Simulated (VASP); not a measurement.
# CaS (Fm-3m) in VASP: further runs

Runs on CaS. Level: HSE06. Tasks: single point, relaxation of cell and atoms.

All numbers are computed with VASP 6.6.1; they aren't measurements. Logs are shortened: lines on timing, memory, paths and dates and some standing lists are left out, and cuts for length are marked.

### 1 The cell of the first run

It takes space group Fm-3m (No. 225, cubic). The conventional cell has a = 5.699 Å, b = 5.699 Å, c = 5.699 Å, α = 90.00°, β = 90.00°, γ = 90.00°. Ca (site symmetry m-3m) has 6 S at 2.85 Å within 3.8 Å. S (site symmetry m-3m) has 6 Ca at 2.85 Å within 3.8 Å.

### 2 Single point, HSE06

POSCAR reads:

```
CaS
1.0
    0.0000000000      2.8493253094      2.8493253094
    2.8493253094      0.0000000000      2.8493253094
    2.8493253094      2.8493253094      0.0000000000
Ca S
1 1
Direct
    0.0000000000      0.0000000000      0.0000000000
    0.5000000000      0.5000000000      0.5000000000
```

INCAR.step1 reads:

```
SYSTEM = CaS
ALGO = Normal
EDIFF = 1E-5
ENCUT = 400
GGA = PE
GGA_COMPAT = .False.
ISIF = 2
ISMEAR = 0
LASPH = .True.
LCHARG = .False.
LREAL = .False.
LUSENCCL = .False.
LWAVE = .True.
NBANDS = 15
NELM = 120
PREC = Accurate
SIGMA = 0.02
```

INCAR.step2 reads:

```
SYSTEM = CaS
ALGO = Normal
EDIFF = 1E-6
ENCUT = 400
GGA = PE
GGA_COMPAT = .False.
HFSCREEN = 0.2079
ISIF = 2
ISMEAR = 0
ISTART = 1
LASPH = .True.
LCHARG = .False.
LHFCALC = .True.
LREAL = .False.
LUSENCCL = .False.
LWAVE = .False.
NBANDS = 15
NELM = 120
PREC = Accurate
PRECFOCK = Normal
SIGMA = 0.02
```

KPOINTS reads:

```
k-points
0
Gamma
  6 6 6
  0 0 0
```

Potentials or basis: VASP PAW PBE potentials, release 64 (Ca_sv, S).

Started as:

```
$ cat potpaw_PBE.64/Ca_sv/POTCAR potpaw_PBE.64/S/POTCAR > POTCAR
$ cp INCAR.step1 INCAR
$ mpirun -np 1 vasp_std > vasp.out
$ cp INCAR.step2 INCAR
$ mpirun -np 1 vasp_std > vasp.out
```

OUTCAR:

```text
SYSTEM = CaS
   EDIFF = 1E-6
   ENCUT = 400
   GGA = PE
   HFSCREEN = 0.2079
   ISIF = 2
   ISMEAR = 0
   ISTART = 1
   LASPH = .True.
   LHFCALC = .True.
   LREAL = .False.
   NELM = 120
   PREC = Accurate
   PRECFOCK = Normal

 ion  position               nearest neighbor table
   1  0.000  0.000  0.000-   2 2.85   2 2.85   2 2.85   2 2.85   2 2.85   2 2.85
   2  0.500  0.500  0.500-   1 2.85   1 2.85   1 2.85   1 2.85   1 2.85   1 2.85

  LATTYP: Found a face centered cubic cell.
 ALAT       =     5.6986506188

  Lattice vectors:

 A1 = (   0.0000000000,   2.8493253094,   2.8493253094)
 A2 = (   2.8493253094,   0.0000000000,   2.8493253094)
 A3 = (   2.8493253094,   2.8493253094,   0.0000000000)

Analysis of symmetry for initial positions (statically):
=====================================================================
 Subroutine PRICEL returns:
 Original cell was already a primitive cell.

 Routine SETGRP: Setting up the symmetry group for a
 face centered cubic supercell.

 Subroutine GETGRP returns: Found 48 space group operations
 (whereof 48 operations were pure point group operations)
 out of a pool of 48 trial point group operations.

The static configuration has the point symmetry O_h .

Analysis of symmetry for dynamics (positions and initial velocities):
=====================================================================
 Subroutine PRICEL returns:
 Original cell was already a primitive cell.

 Routine SETGRP: Setting up the symmetry group for a
 face centered cubic supercell.

 Subroutine GETGRP returns: Found 48 space group operations
 (whereof 48 operations were pure point group operations)
 out of a pool of 48 trial point group operations.

The dynamic configuration has the point symmetry O_h .

 Subroutine INISYM returns: Found 48 space group operations
 (whereof 48 operations are pure point group operations),
 and found     1 'primitive' translations

----------------------------------------------------------------------------------------

                                     Primitive cell

  volume of cell :      46.2654

  direct lattice vectors                    reciprocal lattice vectors
     0.000000000  2.849325309  2.849325309    -0.175480139  0.175480139  0.175480139
     2.849325309  0.000000000  2.849325309     0.175480139 -0.175480139  0.175480139
     2.849325309  2.849325309  0.000000000     0.175480139  0.175480139 -0.175480139

  length of vectors
     4.029554496  4.029554496  4.029554496     0.303940516  0.303940516  0.303940516

  position of ions in fractional coordinates (direct lattice)
     0.000000000  0.000000000  0.000000000
     0.500000000  0.500000000  0.500000000

  ion indices of the primitive-cell ions
   primitive index   ion index
                 1           1
                 2           2

----------------------------------------------------------------------------------------

 KPOINTS: k-points

Automatic generation of k-mesh.
 Grid dimensions read from file:
 generate k-points for:    6    6    6

 Generating k-lattice:

  Cartesian coordinates                     Fractional coordinates (reciprocal lattice)
    -0.029246690  0.029246690  0.029246690     0.166666667  0.000000000  0.000000000
     0.029246690 -0.029246690  0.029246690     0.000000000  0.166666667  0.000000000
     0.029246690  0.029246690 -0.029246690     0.000000000  0.000000000  0.166666667

  Length of vectors
     0.050656753  0.050656753  0.050656753

  Shift w.r.t. Gamma in fractional coordinates (k-lattice)
     0.000000000  0.000000000  0.000000000

 Subroutine IBZKPT returns following result:
 ===========================================

 Found     16 irreducible k-points:

 Following reciprocal coordinates:
            Coordinates               Weight
  0.000000  0.000000  0.000000      1.000000
  0.166667  0.000000  0.000000      8.000000
  0.333333  0.000000  0.000000      8.000000
  0.500000  0.000000  0.000000      4.000000
  0.166667  0.166667  0.000000      6.000000
  0.333333  0.166667  0.000000     24.000000
[... 8 lines left out ...]
 -0.333333  0.333333  0.166667     24.000000
 -0.333333  0.500000  0.166667     12.000000
   k-points           NKPTS =     16   k-points in BZ     NKDIM =    216   number of bands    NBANDS=     15
   number of dos      NEDOS =    301   number of ions     NIONS =      2
   total plane-waves  NPLWV =  21952
   dimension x,y,z NGX =    28 NGY =   28 NGZ =   28
   dimension x,y,z NGXF=    56 NGYF=   56 NGZF=   56
   ions per type =               1   1
   NGX,Y,Z   is equivalent  to a cutoff of  11.55, 11.55, 11.55 a.u.
   NGXF,Y,Z  is equivalent  to a cutoff of  23.10, 23.10, 23.10 a.u.
 SYSTEM =  CaS
   PREC   = accura    normal or accurate (medium, high low for compatibility)
   ISTART =      1    job   : 0-new  1-cont  2-samecut
   ICHARG =      0    charge: 1-file 2-atom 10-const
   ISPIN  =      1    spin polarized calculation?
   LNONCOLLINEAR =      F non collinear calculations
   LSORBIT =      F    spin-orbit coupling
   LASPH  =      T    aspherical Exc in radial PAW
   ENCUT  =  400.0 eV  29.40 Ry    5.42 a.u.   6.57  6.57  6.57*2*pi/ulx,y,z
   NELM   =    120;   NELMIN=  2; NELMDL=  0     # of ELM steps
   EDIFF  = 0.1E-05   stopping-criterion for ELM
   LREAL  =      F    real-space projection
   EDIFFG = 0.1E-04   stopping-criterion for IOM
   NSW    =      0    number of steps for IOM
   IBRION =     -1    ionic relax: 0-MD 1-quasi-New 2-CG
   NFREE  =      0    steps in history (QN), initial steepest desc. (CG)
   ISIF   =      2    stress and relaxation
   ISYM   =      3    0-nonsym 1-usesym 2-fastsym
   POTIM  = 0.5000    time-step for ionic-motion
   TEBEG  =    0.0;   TEEND  =   0.0 temperature during run
   PSTRESS=    0.0 pullay stress
   NELECT =      16.0000    total number of electrons
   NUPDOWN=      -1.0000    fix difference up-down
   EMIN   =  10.00;   EMAX   =-10.00  energy-range for DOS
   EFERMI =   0.00;   METHOD = LEGACY
   ISMEAR =     0;   SIGMA  =   0.02  broadening in eV -4-tet -1-fermi 0-gaus
   EFERMI_NEDOS =   21; number of points for ismear=-14 and -15
   IALGO  =     38    algorithm
   IMIX   =      1    mixing-type and parameters
     AMIX     =   0.40;   BMIX     =  1.00
     AMIX_MAG =   1.60;   BMIX_MAG =  1.00
  volume/ion in A,a.u.               =      23.13       156.11
  Fermi-wavevector in a.u.,A,eV,Ry     =   1.149113  2.171509 17.965963  1.320461
  Thomas-Fermi vector in A             =   2.285785
   LORBIT       =      0    0 simple, 1 ext, 2 COOP (PROOUT), +10 PAW based schemes
   GGA     = PE    functional components
   LHFCALC =     T    Hartree Fock is set to
   PRECFOCK=normal    Normal, Fast or Accurate (Low or Medium for compatibility)
   ENCUT4O =  -1.0   cutoff for four orbital integrals eV
   NKREDX  =     1    reduce k-point grid by
   NKREDY  =     1    reduce k-point grid by
   NKREDZ  =     1    reduce k-point grid by
   AEXX    =    0.2500 exact exchange contribution
   HFSCREEN=    0.2079 screening length (either q_TF or 0.3 A-1)
   HFSCREENC=   0.2079 screening length for correlation (either q_TF or 0.3 A-1)
   ENCUTFOCK=  -1.0 apply spherical cutoff to Coloumb kernel
   IVDW    =     0    specifies the selected vdW correction
   LEPSILON=     F    determine dielectric tensor
   LRPA    =     F    only Hartree local field effects (RPA)
 non-spin polarized calculation
 Gauss-broadening in eV      SIGMA  =   0.02
  energy-cutoff  :      400.00
  volume of cell :       46.27
 maximum number of plane-waves:       869
 NGX is ok and might be reduce to    28
  NGX = 20; NGY = 20; NGZ = 20

 number of electron      15.9999998 magnetization

 Free energy of the ion-electron system (eV)
  ---------------------------------------------------
  ext. energy  EPLUGINS =         0.00000000
  ---------------------------------------------------
  free energy    TOTEN  =       -11.65879311 eV

  energy without entropy =      -11.65879311  energy(sigma->0) =      -11.65879311

 E-fermi :   2.1701     XC(G=0):  -7.7439

 val. band max:        2.0852284070   @ k =   0.0000   0.0000   0.0000
 cond. band min:       5.4916517785   @ k =   0.5000   0.5000   0.0000
 fundamental gap:      3.4064233715
 Fermi energy:         2.1700825791

 k-point     1 :       0.0000    0.0000    0.0000
  band No.  band energies     occupation
      1     -40.0954      2.00000
      2     -19.6021      2.00000
      3     -19.6021      2.00000
      4     -19.6021      2.00000
      5     -10.4166      2.00000
      6       2.0852      2.00000
      7       2.0852      2.00000
      8       2.0852      2.00000
      9       7.2467      0.00000
     10       7.5648      0.00000
     11       7.5648      0.00000
     12       7.5648      0.00000
     13       8.2360      0.00000
     14       8.2360      0.00000
     15      14.0177      0.00000

 k-point     2 :       0.1667    0.0000    0.0000
  band No.  band energies     occupation
      1     -40.0924      2.00000
      2     -19.6495      2.00000
      3     -19.6048      2.00000
      4     -19.6048      2.00000
      5     -10.2087      2.00000
      6       0.9816      2.00000
      7       1.7127      2.00000
      8       1.7127      2.00000
      9       7.4657      0.00000
     10       8.0021      0.00000
     11       8.0021      0.00000
     12       8.5964      0.00000
     13       8.9764      0.00000
     14       8.9764      0.00000
     15      14.4234      0.00000
[... 221 lines left out ...]
      3     -19.6746      2.00000
      4     -19.6401      2.00000
      5      -9.5623      2.00000
      6      -0.4538      2.00000
      7       0.2892      2.00000
      8       0.7481      2.00000
      9       8.2849      0.00000
     10       8.4479      0.00000
     11      10.0319      0.00000
     12      10.3443      0.00000
     13      10.4841      0.00000
     14      12.1774      0.00000
     15      13.0246      0.00000

 k-point    16 :      -0.3333    0.5000    0.1667
  band No.  band energies     occupation
      1     -40.0794      2.00000
      2     -19.7152      2.00000
      3     -19.6748      2.00000
      4     -19.6625      2.00000
      5      -9.6138      2.00000
      6      -0.1957      2.00000
      7       0.5502      2.00000
      8       0.5878      2.00000
      9       6.9186      0.00000
     10       9.3709      0.00000
     11       9.5246      0.00000
     12      10.2399      0.00000
     13      10.6910      0.00000
     14      11.3473      0.00000
     15      13.5496      0.00000

------------------------ aborting loop because EDIFF is reached ----------------------------------------

  FORCE on cell =-STRESS in cart. coord.  units (eV):
  Direction    XX          YY          ZZ          XY          YZ          ZX
  --------------------------------------------------------------------------------------
  -------------------------------------------------------------------------------------
  Total        0.0490563      0.0490563      0.0490563      0.0000000     -0.0000000      0.0000000
  in kB        1.6988262      1.6988262      1.6988262      0.0000000     -0.0000000      0.0000000
  external PRESSURE =       1.6988262 kB  Pullay stress =       0.0000000 kB

 VOLUME and BASIS-vectors are now :
 -----------------------------------------------------------------------------
  energy-cutoff  :      400.00
  volume of cell :       46.27
      direct lattice vectors                 reciprocal lattice vectors
     0.000000000  2.849325309  2.849325309    -0.175480139  0.175480139  0.175480139
     2.849325309  0.000000000  2.849325309     0.175480139 -0.175480139  0.175480139
     2.849325309  2.849325309  0.000000000     0.175480139  0.175480139 -0.175480139

 POSITION                                       TOTAL-FORCE (eV/Angst)
 -----------------------------------------------------------------------------------
      0.00000      0.00000      0.00000         0.000000      0.000000     -0.000000
      2.84933      2.84933      2.84933         0.000000      0.000000      0.000000
 -----------------------------------------------------------------------------------
    total drift:                                0.000001      0.000002      0.000001

  FREE ENERGIE OF THE ION-ELECTRON SYSTEM (eV)
  ---------------------------------------------------
  free  energy   TOTEN  =       -11.6587931058 eV

  energy  without entropy=      -11.6587931058  energy(sigma->0) =      -11.65879311
```

Run time: 4.9 min. Hardware: 1 × NVIDIA H100 80GB with 1 thread of AMD EPYC 7R13 (Zen 3), shared host; peak memory 1.2 GiB.

What came out:

* Free energy: -11.6588 eV
* Pressure: 0.2 GPa
* Band gap on the k mesh: 3.41 eV (least direct gap 4.31 eV)

Caveat: the PAW data sets were made with another functional, which shifts forces and pressure a little.

(Continued in part 2 of 2.)
